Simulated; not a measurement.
Input and command of a calculation (plane waves; scalar-relativistic PAW potentials unless the input names others):

```yaml
crystal:
  lattice:
    - [0.0, 2.979251661, 2.979251661]
    - [3.070522161, 0.0, 2.979251661]
    - [3.070522161, 2.979251661, 0.0]
  atoms:
    - { symbol: Sr, position: [0.0, 0.0, 0.0] }
basis:
  ecutwfc: 420
kpoints:
  mp_grid: { grid: [10, 10, 10] }
hamiltonian:
  xc: pbesol
scf:
  occupations: { method: gaussian, width: 0.05 }
  max_iter: 50
output:
  forces: true
  eigenvalues: true
  stress: true
magnetization:
  spin_polarized: [1, 2]
```

```bash
dft run input.yaml --threads 1 --pin off --max-ram 1331MiB --backend cpu --events-out ev --progress --plain --runs-dir out
```

Will this input run?

The program refuses it, because of a value of the wrong type (magnetization.spin_polarized: not typed → [1, 2]). Without that key it is accepted.

Abridged log:
```
Error: YAML parse error: error: line 22 column 19: expected string scalar
  --> <input>:22:19
   |
20 |   stress: true
21 | magnetization:
22 |   spin_polarized: [1, 2]
   |                   ^ expected string scalar
```